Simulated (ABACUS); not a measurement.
# NbRu under changes of volume

One of the cells (16.139 Å³/atom); the others are scaled copies at fixed shape and fractional positions:

```
Ru Nb
1.0
     3.18400    0.00000    0.00000
     0.00000    3.18400    0.00000
     0.00000    0.00000    3.18400
Ru Nb
1 1
Cartesian
  1.5920 1.5920 1.5920
  0.0000 0.0000 0.0000
```

| Quantity | Value |
| --- | --- |
| Program | ABACUS 3.10.1 |
| Functional | PBE |
| Potentials or basis | PseudoDojo NC SR 0.4.1 PBE standard |
| Cutoff | 1143 eV |
| Density cutoff | 4572 eV |
| Basis | plane waves |
| k mesh | 8 × 8 × 8 |
| Occupations | fermi-dirac, width 0.05 eV |
| Spin | no spin polarisation |

| volume (Å³/atom) | energy over the lowest point (meV/atom) | pressure (GPa) |
| --- | --- | --- |
| 15.171 | 34.42 | 14.1 |
| 15.494 | 12.18 | 8.2 |
| 15.817 | 1.08 | 3.0 |
| 16.139 | 0.00 | -1.7 |
| 16.462 | 7.94 | -6.0 |
| 16.785 | ? | ? |
| 17.108 | 47.33 | -13.2 |

Q: What does the run at 16.785 Å³/atom give?

A: Energy over the lowest point 23.99 meV/atom; pressure -9.8 GPa.

Worked out: A Birch-Murnaghan fit of order 3 (a polynomial in V^(-2/3)) to the other rows has its minimum at 16.01 Å³/atom with B0 = V·E''(V) = 231 GPa and B' = 4.3. It gives 23.98 meV/atom at 16.785 Å³/atom, against the run's 23.99, and -dE/dV = -9.8 GPa, against -9.8.

Energies are extrapolated to zero smearing.

Timing: 7 timed runs behind this (PBE equation of state; inputs of 2 atoms) needed 6.8 to 10 s of wall time each (median 7.6 s), on 4 MPI ranks of Intel Xeon Platinum 8375C (Ice Lake). Launch command: `OMP_NUM_THREADS=1 mpirun -np 4 abacus > log`. The hosts were shared with other jobs.
